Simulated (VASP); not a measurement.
A run of VASP 6.6.1 is set up as follows.

The input INCAR:

```
PREC = Accurate ; ENCUT = 520
EDIFF = 1E-7 ; ISMEAR = -1
SIGMA = 0.05 ; LREAL = False
LASPH = True ; NELM = 150
ALGO = Normal ; ISIF = 2
LWAVE = False ; LCHARG = False
ISPIN = 2 ; MAGMOM = 2.1 8.5 0 0 0
LORBIT = 11 ; LMAXMIX = 6
GGA = PE ; NBANDS = 46
```

File KPOINTS:

```
Automatic mesh
0
Gamma
  8 8 8
```

POSCAR

```
EuGe3Ir
1.0
   -2.2361540000      2.2361540000      5.0673730000
    2.2361540000     -2.2361540000      5.0673730000
    2.2361540000      2.2361540000     -5.0673730000
Ir Eu Ge
1 1 3
Direct
    0.3477160000      0.3477160000      0.0000000000
    0.0003510000      0.0003510000      0.0000000000
    0.5843810000      0.5843810000      0.0000000000
    0.7450760000      0.2450760000      0.5000000000
    0.2450760000      0.7450760000      0.5000000000
```

Potentials or basis: VASP PAW PBE potentials, release 64 (Ir, Eu, Ge_d).

The run is started by

```console
$ cat potpaw_PBE.64/Ir/POTCAR potpaw_PBE.64/Eu/POTCAR potpaw_PBE.64/Ge_d/POTCAR > POTCAR
$ mpirun -np 1 vasp_std > vasp.out
```

Question: Predict the pressure.

Answer: -0.4 GPa.

Question: What does it give for the site moments?

Answer: Ir -0.04; Eu +6.48; Ge -0.01 μB.

Question: Predict the net moment.

Answer: 6.74 μB per cell.

Stress tensor (GPa, compression positive):
```
-0.42  0.00  0.00
 0.00 -0.42  0.00
 0.00  0.00 -0.27
```

Caveat: without U or exact exchange the f levels are misplaced, which can close gaps and shift moments and volumes. Spin-orbit coupling is left out, which matters for the levels of Eu, Ir.

Time and hardware: the PBE single point behind this (5 atoms in its input) took 24 min of wall time on one MPI rank of Intel Xeon Platinum 8259CL (Skylake/Cascade Lake). The host was shared with other jobs, which can slow a run.
